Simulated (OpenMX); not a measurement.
Runs of OpenMX 3.8.5 on MnRh. The structure is cubic, space group Pm-3m (No. 221). The conventional cell has a = 3.044 Å, b = 3.044 Å, c = 3.044 Å, α = 90.00°, β = 90.00°, γ = 90.00°. Around Rh (site symmetry m-3m) lie 8 Mn at 2.64 Å. Around Mn (site symmetry m-3m) lie 8 Rh at 2.64 Å. 

| spin | gap on the mesh (eV) | pressure (GPa) | moment (μB) |
| --- | --- | --- | --- |
| collinear, zero start | none | -15.2 | (a) |
| collinear, antiferromagnetic start | none | 1.5 | 4.07 |
| collinear, ferrimagnetic start | none | 1.5 | 4.07 |
| collinear, ferromagnetic start | none | 1.5 | 4.07 |
| collinear, random start | none | 1.5 | 4.07 |

Alike in all rows: task single point; level PBE; potentials or basis OpenMX 2013 PBE set, Rh7.0-s3p2d2, Mn6.0-s3p2d2, grid cutoff 400 Ry; cell as given; k mesh 7 × 7 × 7; smearing fermi-dirac 0.05 eV.

Task: Estimate the missing entries.

Result: (a) 0.00.

Caveats: the basis of atomic orbitals isn't converged, which shifts pressures, moduli and gaps.

A k mesh can miss the band edges, and the runs leave out spin-orbit coupling on Rh.

A gap of «none» marks a metal or a gap under the smearing width.

Cost: 5 timed runs behind this (PBE single point; inputs of 2 atoms) took 1.8 to 2.2 min of wall time each (median 2.1 min), on one thread of AMD EPYC 9R45 (Zen 5). Launch command: `openmx MnRh.dat -nt 1 > MnRh.std`. The hosts were shared with other jobs, which can slow a run.
